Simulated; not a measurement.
Runs of the program on MgSe. It takes space group Fm-3m (No. 225, cubic). The conventional cell has a = 5.451 Å, b = 5.451 Å, c = 5.451 Å, α = 90.00°, β = 90.00°, γ = 90.00°. Se (site symmetry m-3m) is surrounded by 6 Mg at 2.73 Å. Mg (site symmetry m-3m) is surrounded by 6 Se at 2.73 Å.

| task | level | potentials or basis | spin | k mesh | cutoff (eV) | smearing | basis error allowed | mesh quality | gap on the mesh (eV) | pressure (GPa) | V0 of scaled cells (Å³/atom) | B0 (GPa) |
| --- | --- | --- | --- | --- | --- | --- | --- | --- | --- | --- | --- | --- |
| equation of state | r2SCAN | all-electron LAPW, scalar-relativistic | off | 8 × 8 × 8 | - | fermi-dirac 0.05 eV | 0.001 eV/atom | not flagged | - | - | 20.48 | (a) |
| single point | PBEsol | all-electron LAPW, scalar-relativistic | off | 8 × 8 × 8 | 192 | gaussian 0.02 eV | 0.001 eV/atom | not flagged | (b) | -0.1 | - | - |
| equation of state | PBE | all-electron LAPW, scalar-relativistic | off | 8 × 8 × 8 | - | fermi-dirac 0.05 eV | 0.0005 eV/atom | not flagged | - | - | 20.89 | 61 |
| single point | PBE0 | all-electron PAW datasets made for the crystal | off | 4 × 4 × 4 | 200 | fermi-dirac 0.05 eV | - | coarse | 3.38 | - | - | - |
| single point | HSE06 | all-electron PAW datasets made for the crystal | off | 6 × 6 × 6 | 200 | fermi-dirac 0.05 eV | - | not flagged | 2.67 | - | - | - |
| single point | PBE | all-electron LAPW, scalar-relativistic | off | 5 × 5 × 5 | 174 | fermi-dirac 0.02 eV | 0.002 eV/atom | not flagged | (d) | 2.1 | - | - |
| single point | PBE | all-electron LAPW, scalar-relativistic | off | 8 × 8 × 8 | 192 | gaussian 0.1 eV | 0.001 eV/atom | not flagged | 1.82 | 2.0 | - | - |
| projected density of states | r2SCAN+D3(BJ)+ATM | all-electron LAPW, inner shells corrected to Dirac's equation | collinear, ferromagnetic start | 8 × 8 × 8 | 174 | gaussian 0.1 eV | 0.002 eV/atom | not flagged | (c) | -0.3 | - | - |
| equation of state | PBEsol | all-electron LAPW, scalar-relativistic | off | 8 × 8 × 8 | - | fermi-dirac 0.05 eV | 0.001 eV/atom | not flagged | - | - | 20.23 | 65 |
| band structure | LDA | all-electron LAPW, scalar-relativistic | off | 8 × 8 × 8 | 192 | fermi-dirac 0.05 eV | 0.001 eV/atom | not flagged | 1.66 | -2.1 | - | - |
| single point | PBE | all-electron PAW datasets made for the crystal | off | 6 × 6 × 6 | 160 | fermi-dirac 0.05 eV | - | not flagged | 1.82 | 2.1 | - | - |
| single point | PBE | all-electron PAW datasets made for the crystal | off | 4 × 4 × 4 | 160 | fermi-dirac 0.05 eV | - | coarse | 1.79 | 2.4 | - | - |

Alike in all rows: cell as given.

Fill in the values left out.

(a) 66; (b) 1.77; (c) 2.50; (d) 2.22.

Caveats: some runs use coarse meshes; an odd mesh through Γ misses points on the zone boundary, where band edges often lie (some runs).

A k mesh can miss the band edges, and the runs leave out spin-orbit coupling on Se.

Not every run made on this cell is shown here.

Run times: 12 timed runs behind this (inputs of 2 atoms) took 0.93 to 66 s of wall time each (median 4.7 s), on one thread of various AMD EPYC, Arm Neoverse and Intel Xeon processors. Of these: LDA band structure, 2.1 s; PBE single point (4 runs), 0.93 to 3.7 s each; PBE0 single point, 5.7 s; PBEsol equation of state, 11 s; PBE equation of state, 39 s; HSE06 single point, 66 s. Launch command of the longest: `dft run input.yaml --threads 1 --pin off --max-ram 3072MiB --backend cpu --events-out ev --progress --plain --runs-dir out`. Each time covers all that its run computed. The hosts were shared, so the times are rough. The program was a development build.
